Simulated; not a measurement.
Input and command of a calculation (plane waves; scalar-relativistic PAW potentials unless the input names others):

```yaml
crystal:
  lattice:
    - [2.7541451344, 0.0, 0.0]
    - [0.0, 2.7541451344, 0.0]
    - [0.0, 0.0, 3.1811878013]
  atoms:
    - { symbol: Zn, position: [0.5, 0.5, 0.5] }
    - { symbol: Ni, position: [0.0, 0.0, 0.0] }
basis:
  ecutwfc: 420
kpoints:
  mp_grid: { grid: [22, 22, 18] }
  KSPACING: 400
hamiltonian:
  xc: pbe
scf:
  occupations: { method: gaussian, width: 0.15 }
  max_iter: 50
output:
  forces: true
  eigenvalues: true
  stress: true
```

```bash
dft run input.yaml --threads 2 --pin off --max-ram 5120MiB --backend cpu --events-out ev --progress --plain --runs-dir out
```

Task: Will this input run?

Result: The program refuses it, because of a keyword of another program (kpoints.KSPACING: not typed → 400). Without that key it is accepted.

Abridged log:
```
Error: YAML parse error: error: line 13 column 3: unknown field `KSPACING`, expected one of mp_grid, list, band_path, initial_grid, further_shifts
  --> <input>:13:3
   |
11 | kpoints:
12 |   mp_grid: { grid: [22, 22, 18] }
13 |   KSPACING: 400
   |   ^ unknown field `KSPACING`, expected one of mp_grid, list, band_path, initial_grid, further_shifts
14 | hamiltonian:
15 |   xc: pbe
   |
```